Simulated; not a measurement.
Property card for PbS

The calculation used an electronic-structure code, DFT PBE+D3(BJ), scalar-relativistic, plane waves, PAW.

Cutoff 420 eV; k points 10×10×10 on the computed 2-atom cell (Γ-centred); Gaussian smearing, width 0.02 eV; no spin polarisation.

The structure is relaxed at this level of theory with its symmetry kept.

The structure is cubic, space group Fm-3m (No. 225). Conventional cell: a = 5.936 Å, b = 5.936 Å, c = 5.936 Å, α = 90.00°, β = 90.00°, γ = 90.00°. Pb (site symmetry m-3m) is surrounded by 6 S at 2.97 Å. S (site symmetry m-3m) has 6 Pb at 2.97 Å as nearest neighbours.

```
Volume per atom                                                                                                                             : 26.14 Å³
Kohn–Sham band gap                                                                                                                          : 0.36 eV, direct at L
Löwdin character of the top 1 eV of the valence band                                                                                        : S 3p 69 %, Pb 6s 19 %, Pb 6p 9 %
Löwdin character of the lowest 1 eV of the conduction band                                                                                  : Pb 6p 69 %, S 3s 15 %, S 3p 10 %, unprojected 4 %
Electron masses at the edge by Cartesian direction of the standard setting (m_e; degenerate bands sorted by energy; no spin-orbit coupling) : x: 0.15; y: 0.15; z: 0.15
Hole masses at the edge by Cartesian direction of the standard setting (m_e; degenerate bands sorted by energy; no spin-orbit coupling)     : x: 0.13; y: 0.13; z: 0.13
Bulk modulus                                                                                                                                : 56 GPa
Its pressure derivative                                                                                                                     : 4.7
Electronic dielectric constant xx, yy, zz of the standard setting (independent particles)                                                   : 17.8, 17.8, 17.8
Bader charges (e)                                                                                                                           : Pb (1 in the cell) 1.00, S (1 in the cell) -1.00
```

Spin-orbit coupling is left out, which matters for the bands of heavy elements.

Run times: 12 of the runs behind this (inputs of 2 atoms) took 1.6 to 26 s of wall time each (median 1.9 s), on one thread of Arm Neoverse V2. For example: PBE+D3(BJ) single point (8 runs), 1.6 to 11 s each; PBE+D3(BJ) cell relaxation, 5.7 s. Launch command: `dft run input.yaml --threads 1 --pin off --max-ram 2560MiB --backend cpu --events-out ev --progress --plain --runs-dir out`. This isn't a like-for-like benchmark. The hosts were shared, so the times are rough. The program was a development build.
